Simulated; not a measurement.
## K2Se: the gap under strain

K2Se, Fm-3m, a = 7.610 Å. The program: PBEsol, PAW, 420 eV, Γ-centred 6×6×4 mesh on 6 atoms, Gaussian smearing 0.02 eV; no spin polarisation. Series: equal strain along all axes, cell held, atoms fixed by symmetry; x is the strain in per cent. The gap is sought over the whole zone.

```tsv
x (%)	gap y (eV)
-3.0	?
-2.0	2.237
-1.0	2.173
0.0	2.111
1.0	2.051
2.0	1.991
3.0	1.931
```

Question: Fit y = E0 + c1 x + c2 x² to the other rows, give the deformation potential for this strain, and predict the missing gap.

Answer: Least squares on the rows shown. y = 2.1115 − 0.061529 x + 0.00050000 x². The deformation potential is 100 c1 = -6.15 eV per unit strain of each axis, or a third of that, -2.05 eV, as the usual dE_g/d ln V. At x = -3.0 the fit asked for gives 2.301 eV. The run gave 2.301 eV, the same to the digits shown. Note that a band edge changes its point in the zone among the fitted rows.

Spin-orbit coupling is left out; it would lift a valence top of Se p states by 0.1 to 0.15 eV. Semilocal functionals give gaps under the measured ones; changes of the gap mostly carry over better.

Run times: 14 of the runs behind this (inputs of 6 atoms) took 15 to 82 s of wall time each (median 35 s), on one thread (processor not recorded). Launch command: `dft run input.yaml --threads 1 --pin off --max-ram 1331MiB --backend cpu --events-out ev --progress --plain --runs-dir out`. The program was a development build.
